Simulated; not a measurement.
# One atom moved over a plane in YAu

These are results of an electronic-structure code, DFT PBEsol, scalar-relativistic, plane waves, PAW, not measurements. Cutoff 420 eV, Γ-centred 14×14×14 k-points, Gaussian smearing of 0.15 eV. Spin–orbit coupling is left out, which can shift energies with elements as heavy as these. No spin polarisation. Energies are free energies at this smearing, counted from the undisturbed cell; pressure is positive in compression.

The undisturbed cell (as given, not relaxed at this level; it stands at -0.6 GPa, and it needn't be the usual structure):

```
Y Au
1.0
     3.55900    0.00000    0.00000
     0.00000    3.55900    0.00000
     0.00000    0.00000    3.55900
Y Au
1 1
Direct
  0.50000 0.50000 0.50000
  0.00000 0.00000 0.00000
```

Atom 1 (Y) is moved by p along (0.707, 0.707, 0.000) and q along (0.000, 0.000, 1.000) (Å), all else fixed. Points are written (p, q).

Energy above the undisturbed cell in eV/cell (a dash: not computed):

```csv
p \ q,-0.450,-0.225,0.000,0.225,0.450
-0.450,0.78,0.41,0.29,0.41,0.78
-0.225,?,?,0.06,?,?
0.000,0.25,0.06,0.00,0.06,0.25
0.225,?,?,0.06,?,?
0.450,0.78,0.41,0.29,0.41,0.78
```

Q: Fill in the withheld energies.

A: (-0.225, -0.450): 0.37; (-0.225, -0.225): 0.13; (-0.225, 0.225): 0.13; (-0.225, 0.450): 0.37; (0.225, -0.450): 0.37; (0.225, -0.225): 0.13; (0.225, 0.225): 0.13; (0.225, 0.450): 0.37.

Run times: 9 of the runs behind this (PBEsol single point; inputs of 2 atoms) took 6.7 to 75 s of wall time each (median 31 s), on one thread of Arm Neoverse V1. Launch command: `dft run input.yaml --threads 1 --pin off --max-ram 2560MiB --backend cpu --events-out ev --progress --plain --runs-dir out`. The hosts were shared, and the program was a development build.
